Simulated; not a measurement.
The system is PbO (Litharge).

```
Pb O
1.0
     3.99000    0.00000    0.00000
     0.00000    3.99000    0.00000
     0.00000    0.00000    5.01000
Pb O
2 2
Direct
  0.50000 0.00000 0.76000
  0.00000 0.50000 0.24000
  0.50000 0.50000 0.00000
  0.00000 0.00000 0.00000
```

Base run:

| Property | Result |
| --- | --- |
| Program | unnamed code |
| Functional | r2SCAN |
| Potentials or basis | all-electron LAPW, scalar-relativistic |
| Cutoff | 294 eV (chosen from the basis error) |
| Basis error allowed | 0.002 eV/atom |
| k mesh | 7 × 7 × 6 |
| Occupations | fermi-dirac, width 0.05 eV |
| Spin | no spin polarisation |

Its results: band gap on the k mesh 1.71 eV, indirect (least direct gap 2.80 eV); pressure -0.3 GPa; largest force 0.400 eV/Å.

Task: The run is repeated on the same cell with these changes: functional from r2SCAN to PBE. What comes out?

Result: Band gap on the k mesh 1.41 eV, indirect (least direct gap 2.39 eV); pressure 3.0 GPa; largest force 0.008 eV/Å.

r2SCAN gives the wider gap, since meta-GGAs in the generalised Kohn-Sham scheme recover part of the derivative discontinuity.

Caveats: spin-orbit coupling is left out, which as a rule narrows the gap of such compounds by several tenths of an eV; the mesh misses the band edges, which the band path finds closer together.

Wall times with 4 atoms in the input: r2SCAN band structure, 35 s; PBE band structure, 37 s. They ran on 2 threads of Arm Neoverse V2. Launch command of the longer: `dft run input.yaml --threads 2 --pin off --max-ram 8192MiB --backend cpu --events-out ev --progress --plain --runs-dir out`. The times give a sense of scale, and aren't a controlled comparison. The hosts were shared, and the program was a development build.
